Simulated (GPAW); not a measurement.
# TiNi (P4/mmm) in GPAW: notebook

One crystal, TiNi, is run at these levels: r2SCAN; tasks: single point.

All numbers are computed with GPAW 26.7.0; they aren't measurements. Logs are shortened: lines on timing, memory, paths and dates and some standing lists are left out, and cuts for length are marked. The log counts tension as positive stress, the text compression.

## Step 1: The crystal as given

It takes space group P4/mmm (No. 123, tetragonal). Conventional cell: a = 2.736 Å, b = 2.736 Å, c = 3.581 Å, α = 90.00°, β = 90.00°, γ = 90.00°. Ni (site symmetry 4/mmm) is surrounded by 8 Ti at 2.64 Å and 4 Ni at 2.74 Å. Ti (site symmetry 4/mmm) has 8 Ni at 2.64 Å and 4 Ti at 2.74 Å as nearest neighbours.

The cell comes from a database or a generator and needn't be the stable form of this composition.

## Step 2: Single point, r2SCAN

run.py

```python
from ase.dft.bandgap import bandgap
from ase.io import read, write
from ase.units import GPa
from gpaw import GPAW, PW

atoms = read('TiNi.xyz')

calc = GPAW(mode=PW(600),
            xc='MGGA_X_R2SCAN+MGGA_C_R2SCAN',
            kpts={'size': (6, 6, 5), 'gamma': True},
            occupations={'name': 'fermi-dirac', 'width': 0.05},
            nbands=27,
            convergence={'density': 1e-05, 'energy': 1e-05},
            maxiter=150,
            txt='gpaw.txt')
atoms.calc = calc
energy = atoms.get_potential_energy()
forces = atoms.get_forces()
stress = atoms.get_stress()
calc.write('gs.gpw')
write('result.traj', atoms)
print(f'Energy: {energy:.6f} eV')
print('Forces (eV/A):')
print(forces.round(4))
print('Stress (GPa):', (stress / GPa).round(3))
print('Fermi level:', round(calc.get_fermi_level(), 4), 'eV')
print(f'Gap: {bandgap(calc)[0]:.4f} eV, direct: {bandgap(calc, direct=True)[0]:.4f} eV')
```

TiNi.xyz

```xyz
2
Lattice="2.7358030000 0.0000000000 0.0000000000 0.0000000000 2.7358030000 0.0000000000 0.0000000000 0.0000000000 3.5814100000" Properties=species:S:1:pos:R:3 pbc="T T T"
Ni     0.0000000000      0.0000000000      0.0000000000
Ti     1.3679015000      1.3679015000      1.7907050000
```

Potentials or basis: GPAW PAW data sets (gpaw-data 1.2.1), pw.

Launch:

```sh
$ OMP_NUM_THREADS=1 python run.py
```

gpaw.txt:

```text
__  _  _
 | _ |_)|_||  |
 |__||  | ||/\| - 26.7.0

Input parameters:
  mode=PW(ecut=600.0),
  convergence={'density': 1e-05, 'energy': 1e-05},
  kpts=MonkhorstPack(size=(6, 6, 5), gamma=True),
  maxiter=150,
  nbands=27,
  occupations=Occupations(name='fermi-dirac', width=0.05),
  xc=XC(name='MGGA_X_R2SCAN+MGGA_C_R2SCAN')

Diagonalizing LCAO Hamiltonian
Converting LCAO to pw mode
   .------.
  /|      |
 * |      |
 | |  Ti  |
 | .------.
 |/      /
 Ni-----*

Atoms  # Å, Bohr magnetons
|   | symbol |        x |        y |        z |    initial magnetic moments |
|---|--------|----------|----------|----------|-----------------------------|
| 0 |     Ni | 0.000000 | 0.000000 | 0.000000 | ( 0.0000,  0.0000,  0.0000) |
| 1 |     Ti | 1.367902 | 1.367902 | 1.790705 | ( 0.0000,  0.0000,  0.0000) |

Unit cell  # Å
| periodic |        x |        y |        z |  lengths |    angles |
|----------|----------|----------|----------|----------|-----------|
|      yes | 2.735803 | 0.000000 | 0.000000 | 2.735803 | 90.000000 |
|      yes | 0.000000 | 2.735803 | 0.000000 | 2.735803 | 90.000000 |
|      yes | 0.000000 | 0.000000 | 3.581410 | 3.581410 | 90.000000 |

Number of symmetries: 16
Symmetry operations  # r_c * U_cc + t_c -> r_c
|    | kind |            matrix            |
|----|------|------------------------------|
|  0 |  E   |  1, 0, 0,  0, 1, 0,  0, 0, 1 |
|  1 |  σ   |  1, 0, 0,  0, 1, 0,  0, 0,-1 |
|  2 |  σ   |  1, 0, 0,  0,-1, 0,  0, 0, 1 |
|  3 |  C2  |  1, 0, 0,  0,-1, 0,  0, 0,-1 |
|  4 |  σ   |  0, 1, 0,  1, 0, 0,  0, 0, 1 |
|  5 |  C2  |  0, 1, 0,  1, 0, 0,  0, 0,-1 |
|  6 |  C4  |  0, 1, 0, -1, 0, 0,  0, 0, 1 |
|  7 |  S4  |  0, 1, 0, -1, 0, 0,  0, 0,-1 |
|  8 |  C4  |  0,-1, 0,  1, 0, 0,  0, 0, 1 |
|  9 |  S4  |  0,-1, 0,  1, 0, 0,  0, 0,-1 |
| 10 |  σ   |  0,-1, 0, -1, 0, 0,  0, 0, 1 |
| 11 |  C2  |  0,-1, 0, -1, 0, 0,  0, 0,-1 |
| 12 |  σ   | -1, 0, 0,  0, 1, 0,  0, 0, 1 |
| 13 |  C2  | -1, 0, 0,  0, 1, 0,  0, 0,-1 |
| 14 |  C2  | -1, 0, 0,  0,-1, 0,  0, 0, 1 |
| 15 |  i   | -1, 0, 0,  0,-1, 0,  0, 0,-1 |

BZ-sampling:
  Number of BZ points: 180
  Number of IBZ points: 30

  Monkhorst-Pack size: [6, 6, 5]
  Monkhorst-Pack shift: [0.08333333333333333, 0.08333333333333333, 0.0]

K-points  # in reciprocal-cell coordinates
|     |                                coordinates |     weight |
|-----|--------------------------------------------|------------|
|   0 | (  0.00000000,   0.00000000,   0.00000000) | 0.00555556 |
|   1 | (  0.00000000,   0.00000000,   0.20000000) | 0.01111111 |
|   2 | (  0.00000000,   0.00000000,   0.40000000) | 0.01111111 |
|   3 | (  0.16666667,   0.00000000,   0.00000000) | 0.02222222 |
|   4 | (  0.16666667,   0.00000000,   0.20000000) | 0.04444444 |
|   5 | (  0.16666667,   0.00000000,   0.40000000) | 0.04444444 |
|   6 | (  0.16666667,   0.16666667,   0.00000000) | 0.02222222 |
|   7 | (  0.16666667,   0.16666667,   0.20000000) | 0.04444444 |
|   8 | (  0.16666667,   0.16666667,   0.40000000) | 0.04444444 |
|   9 | (  0.33333333,   0.00000000,   0.00000000) | 0.02222222 |
| ... |                                            |            |
|  29 | (  0.50000000,   0.50000000,   0.40000000) | 0.01111111 |

Plane wave coefficients: 912
Cutoff: 600.0 eV

Spin-components: 1 (collinear spins)
Bands:           27
Projectors:      12
Spin-degeneracy: 2
Datatype:        complex128

Parallelization:
  kpt:    1
  domain: 1
  band:   1

Density:
  Valence electrons: 28.0
  Components: 1
  Grid points: [16 16 21]
  Charge: 0.0  # |e|

Potential:
  Grid points: [16 16 21]

species:
  Ni:
    name:    Nickel
    Z:       28.0
    valence: 16
    core:    12
    charge:  0.0  # [|e|]
    compensation charges:
      type: gauss
      rc: 0.36  # [Å]
      lmax: 2
    cutoffs:
      filter: 2.14  # [Å]
      core: 1.98  # [Å]
    projectors
    | kind |    occ | energy [eV] | rcut [Å] |
    |------|--------|-------------|----------|
    |   4s |  2.000 |      -5.642 |    1.164 |
    |   3p |  6.000 |     -71.394 |    1.207 |
    |   4p |  0.000 |      -1.226 |    1.207 |
    |   3d |  8.000 |      -8.875 |    1.138 |
    |    s |        |      21.570 |    1.164 |
    |    d |        |      18.337 |    1.138 |

    Using partial waves for Ni as LCAO basis

  Ti:
    name:    Titanium
    Z:       22.0
    valence: 12
    core:    10
    charge:  0.0  # [|e|]
    compensation charges:
      type: gauss
      rc: 0.38  # [Å]
      lmax: 2
    cutoffs:
      filter: 2.23  # [Å]
      core: 1.02  # [Å]
    projectors
    | kind |    occ | energy [eV] | rcut [Å] |
    |------|--------|-------------|----------|
    |   3s |  2.000 |     -62.623 |    1.270 |
    |   4s |  2.000 |      -4.466 |    1.270 |
    |   3p |  6.000 |     -38.862 |    1.058 |
    |   4p |  0.000 |      -1.466 |    1.058 |
    |   3d |  2.000 |      -4.258 |    1.058 |
    |    d |        |      22.953 |    1.058 |

    Using partial waves for Ti as LCAO basis

Reference energy: -64592.012729  # eV

eigensolver:
  PPCG
  Converge bands: occupied
  niter=2

density mixing:
  MSR1-Mixer
  Pratt-step length: 0.05
  Maximum mixing coefficient: 0.75
  Old densities: 10
  SVD Regularization: 0.005
  Good broyden scale: 1.0
  Trust region scale: 1.0
  Backstep threshold: 4.0
  History deletion threshold: 6.0
  Fourier metric: weight=20.0, sigma=0.015

occupation numbers:
  Fermi-Dirac:
    width: 0.0500  # eV

poisson solver:
  ecut: 4800.0  # eV

xc functional:
  name: MGGA_X_R2SCAN+MGGA_C_R2SCAN with 2 nearest neighbor stencil

convergence criteria:
- Maximum integral of absolute [dens]ity change: 1e-05 electrons / valence electron
- Maximum [total energy] change in last 3 cyles: 1e-05 eV / valence electron
- Maximum integral of absolute [eigenst]ate change: 4e-08 eV^2 / valence electron
maximum number of iterations: 150

SCF iterations
|iter     | |      energy | eigst |  dens |
|---------|-|-------------|-------|-------|
|iter:   1| |  -30.944196 | +0.06 |       |
|iter:   2| |  -25.273900 | -1.67 | -1.16 |
|iter:   3| |  -25.954844 | -1.74 | -1.25 |
|iter:   4| |  -24.746086 | -2.21 | -1.01 |
|iter:   5| |  -24.790873 | -2.90 | -1.70 |
|iter:   6| |  -24.824900 | -3.05 | -2.10 |
|iter:   7| |  -24.821093 | -4.28 | -2.20 |
|iter:   8| |  -24.821380 | -4.68 | -2.63 |
|iter:   9| |  -24.821445 | -5.38 | -3.49 |
|iter:  10| |  -24.821474c| -6.59 | -3.82 |
|iter:  11| |  -24.821451c| -7.58c| -3.68 |
|iter:  12| |  -24.821451c| -8.02c| -4.70 |
|iter:  13| |  -24.821450c| -8.11c| -4.95 |
|iter:  14| |  -24.821450c| -8.28c| -5.23c|

Converged in 14 steps
Energy contributions relative to reference atoms: (reference = -64592.012729)

Energy contributions:
  Kinetic:          16.003350
  Coulomb:         -14.029767
  Zero:             -0.032539
  External:          0.000000
  Xc:              -26.749676
  Entropy:          -0.025637
  Spinorbit:         0.000000
  ----------------------------
  Free energy:     -24.834269
  Extrapolated:    -24.821450

dipole moment: (-5.615238, -5.615238, -7.350847)  # |e|*Ang

Fermi level: 9.081
Eigenvalues  # (at kpt = [0.000, 0.000, 0.000])
| band index |      eig [eV] | occ [0-2] |
|------------|---------------|-----------|
|          0 |       -56.935 |     2.000 |
|        ... |               |           |
|          6 |       -25.087 |     2.000 |
|          7 |         0.966 |     2.000 |
|          8 |         5.010 |     2.000 |
|          9 |         5.559 |     2.000 |
|         10 |         7.146 |     2.000 |
|         11 |         7.146 |     2.000 |
[... 8 lines left out ...]
|         20 |        21.689 |     0.000 |
|         21 |        21.689 |     0.000 |
|        ... |               |           |
|         26 |        33.233 |     0.000 |

No gap
No difference between direct/indirect transitions

Forces  # eV/Ang
|        x |        y |       z |
|----------|----------|---------|
| -0.00000 | -0.00000 | 0.00000 |  # Ni   0
|  0.00000 |  0.00000 | 0.00000 |  # Ti   1

Stress tensor  # eV/Ang^3
|        x |        y |        z |
|----------|----------|----------|
| 0.008045 | 0.000000 | 0.000000 |
| 0.000000 | 0.008045 | 0.000000 |
| 0.000000 | 0.000000 | 0.029431 |

# Writing to gs.gpw (mode='')
```

It took 23 s on 1 thread of Intel Xeon 6975P-C (Granite Rapids), shared host; peak memory 0.3 GiB.

What came out:

- Free energy: -24.8343 eV
- Pressure: -2.4 GPa
- Band gap on the k mesh: none (metal or under the smearing width)

Stress tensor (GPa, compression positive):
```
-1.29  0.00  0.00
 0.00 -1.29  0.00
 0.00  0.00 -4.72
```

Caveat: the k mesh is coarse (spacing up to 0.38 Å⁻¹), so the values aren't converged; the stock nickel data set gives pressures a few GPa off other programs; the PAW data sets were made with another functional, which shifts forces and pressure a little.

(Continued in part 2 of 2.)
